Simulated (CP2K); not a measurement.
The system is AlAs.

```
As Al
1.0
     4.00279    0.00000    0.00000
     2.00140    3.46652    0.00000
     2.00140    1.15551    3.26826
As Al
1 1
Direct
  0.75000 0.75000 0.75000
  0.00000 0.00000 0.00000
```

Base run:

| Item | Value |
| --- | --- |
| Program | CP2K 2026.2 |
| Functional | PBEsol |
| Potentials or basis | POTENTIAL_UZH As GTH-PBE-q5, Al GTH-PBE-q3; TZVP-MOLOPT-PBE-GTH basis |
| Density cutoff | 6123 eV |
| k mesh | 8 × 8 × 8 |
| Occupations | fermi-dirac, width 0.05 eV |
| Spin | no spin polarisation |

Its results: band gap on the k mesh 1.29 eV, indirect (least direct gap 1.98 eV); pressure 2.4 GPa.

Task: The run is repeated on the same cell with these changes: functional from PBEsol to PBE; eps_default from 1.0E-9 to 1.0E-10. What comes out?

Result: Band gap on the k mesh 1.47 eV, indirect (least direct gap 2.06 eV); pressure 2.9 GPa.

Caveats: the basis of atomic orbitals isn't converged, which shifts pressures, moduli and gaps; the potentials were made for another functional, which shifts forces and pressure (some runs).

Wall times with 2 atoms in the input: PBEsol band structure, 16 s; PBE band structure, 19 s. They ran on 2 threads of Intel Xeon Platinum 8488C (Sapphire Rapids). The times give a sense of scale, and aren't a controlled comparison. The hosts were shared with other jobs, which can slow a run.
